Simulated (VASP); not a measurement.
The system is SrFeO2.

```xyz
4
Lattice="3.9911 0.0000 0.0000 0.0000 3.9911 0.0000 0.0000 0.0000 3.4748" Properties=species:S:1:pos:R:3 pbc="T T T"
Sr    1.9955    1.9955    1.7374
Fe    0.0000    0.0000    0.0000
O     0.0000    1.9955    0.0000
O     1.9955    0.0000    0.0000
```

```yaml
Program: VASP 6.6.1
Task: single point
Functional: PBE
Potentials_or_basis: VASP PAW PBE potentials, release 64 (Sr_sv, Fe, O)
Cutoff: 520 eV
k_mesh: 7 × 7 × 8
Occupations: fermi-dirac, width 0.05 eV
Spin: collinear spin, ferromagnetic start
Starting_moments: "[0.0, 3.0, 0.0, 0.0] μB"
```

On this cell: pressure -2.7 GPa; largest force under 0.003 eV/Å; net moment 3.35 μB per cell; site moments Sr -0.02; Fe +3.08; O +0.13 μB; band gap on the k mesh none (metal or under the smearing width).

The same run follows on a disturbed copy (atoms moved at random, drawn with an rms of 0.05 Å):

```xyz
4
Lattice="3.9911 0.0000 0.0000 0.0000 3.9911 0.0000 0.0000 0.0000 3.4748" Properties=species:S:1:pos:R:3 pbc="T T T"
Sr    1.9730    1.9937    1.7765
Fe   -0.0492    0.0068   -0.0266
O     0.0798    1.9967   -0.0529
O     2.0079   -0.0205   -0.0100
```

Task: What changes?

Result: The energy (extrapolated to zero smearing) moves by +14.3 meV/atom; pressure -2.1 GPa; largest force 0.689 eV/Å; net moment 3.35 μB per cell; site moments Sr -0.02; Fe +3.08; O +0.13, +0.14 μB; band gap on the k mesh none (metal or under the smearing width).

Forces in eV/Å, atoms in the order of the input:
```
Sr   0.170 -0.011 -0.318
Fe   0.571 -0.094  0.087
O   -0.657 -0.052  0.201
O   -0.084  0.156  0.031
```

Stress tensor (GPa, compression positive):
```
-3.13  0.06 -0.45
 0.06 -3.93  0.05
-0.45  0.05  0.80
```

Caveats: a cell with one magnetic atom can't hold antiferromagnetic order, which such compounds often take; semilocal functionals often make such compounds metallic where correlation or magnetic order opens a gap, which also shifts bond lengths.

Cost: of two timed runs behind this (PBE single point; inputs of 4 atoms), the shorter took 2.6 min of wall time and the longer 11 min, on one MPI rank of Intel Xeon Platinum 8488C (Sapphire Rapids). Launch command: `mpirun -np 1 vasp_std > vasp.out`. The hosts were shared, so the times are rough.
